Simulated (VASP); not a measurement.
The system is SnP.

```
Sn P
1.0
    -1.91550    1.91550    2.98150
     1.91550   -1.91550    2.98150
     1.91550    1.91550   -2.98150
Sn P
1 1
Direct
  0.00000 0.00000 0.00000
  0.42800 0.42800 0.00000
```

Base run:

| Property | Result |
| --- | --- |
| Program | VASP 6.6.1 |
| Functional | PBEsol |
| Potentials or basis | VASP PAW PBE potentials, release 64 (Sn_d, P) |
| Cutoff | 520 eV |
| k mesh | 13 × 13 × 13 |
| Occupations | fermi-dirac, width 0.05 eV |
| Spin | no spin polarisation |

Its results: band gap on the k mesh none (metal or under the smearing width); pressure 0.0 GPa; largest force 0.370 eV/Å.

**Question.** The run is repeated on the same cell with these changes: functional from PBEsol to PBE; further incar settings from ALGO = Fast; EDIFF = 1e-08; NBANDS = 16 to ALGO = Fast; EDIFF = 1e-06; NBANDS = 16. What comes out?

**Answer.** Band gap on the k mesh none (metal or under the smearing width); pressure 3.1 GPa; largest force 0.403 eV/Å.

Caveats: the PAW data sets were made with another functional, which shifts forces and pressure a little (some runs).

Of two timed runs behind this (inputs of 2 atoms), the shorter took 77 s of wall time and the longer 1.8 min, on one MPI rank of Intel Xeon 6975P-C (Granite Rapids). For example: PBE single point, 77 s. Launch command: `mpirun -np 1 vasp_std > vasp.out`. The hosts were shared with other jobs, which can slow a run.
